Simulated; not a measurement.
Crystal: SiO2.

```xyz
9
Lattice="3.9756 2.2953 2.6165 -3.9756 2.2953 2.6165 0.0000 -4.5906 2.6165" Properties=species:S:1:pos:R:3 pbc="T T T"
Si   -0.8574   -1.4851    3.9248
Si   -0.8574    1.4851    3.9248
Si    1.7148    0.0000    3.9248
O    -1.3237    2.2953    2.6165
O     2.6496   -0.0013    2.6165
O    -1.3259   -2.2940    2.6165
O     0.7574    1.3118    3.9248
O     0.7574   -1.3118    3.9248
O    -1.5148    0.0000    3.9248
```

The cell comes from a database or a generator and needn't be the stable form of this composition.

```yaml
Program: an electronic-structure code
Task: relaxation of cell and atoms
Functional: PBE
Potentials_or_basis: built-in PAW
Cutoff: "420 eV (not typed: the program's choice for these potentials)"
k_mesh: 5 × 5 × 5
Occupations: fermi-dirac, width 0.05 eV
Spin: no spin polarisation
```

At the start: volume 15.92 Å³/atom.

Task: Where does the relaxation end?

Result: It ends after 8 steps and the volume is 16.37 Å³/atom (+2.9 %); space group R32 (No. 155, to 0.05 Å).

Step by step:
```tsv
step	energy change (eV)	largest force (eV/Å)	volume (Å³)
1	0.0000	0.4210	143.26
2	-0.0285	0.2620	145.15
3	-0.0368	0.0646	147.22
4	-0.0380	0.1101	146.90
5	-0.0381	0.0017	146.96
6	-0.0511	0.0018	146.96
7	-0.0502	0.0014	147.34
8	-0.0514	0.0015	147.34
```

Final structure:
```
CELL_PARAMETERS angstrom
4.02013 2.32102 2.63184
-4.02013 2.32102 2.63184
0.00000 -4.64205 2.63184
ATOMIC_POSITIONS crystal
Si 0.28532 0.50000 0.71468
Si 0.50000 0.71468 0.28532
Si 0.71468 0.28532 0.50000
O 0.33403 0.66597 0.00000
O 0.66597 0.00000 0.33403
O 0.00000 0.33403 0.66597
O 0.69064 0.50000 0.30936
O 0.50000 0.30936 0.69064
O 0.30936 0.69064 0.50000
```

Caveat: the plane-wave basis is chosen anew once the cell has moved, so the energies of steps on either side of that aren't comparable; the pressure holds a Pulay correction of +0.5 GPa for the finite cutoff.

Time and hardware: the PBE cell relaxation behind this (9 atoms in its input) took 12 s of wall time on 4 threads of Intel Xeon Platinum 8488C (Sapphire Rapids), with a peak memory of 0.53 GiB. The command was `dft run input.yaml --threads 4 --pin off --max-ram 11264MiB --backend cpu --events-out ev --progress --plain --runs-dir out`. The host was shared, so the time is rough. The program was a development build.
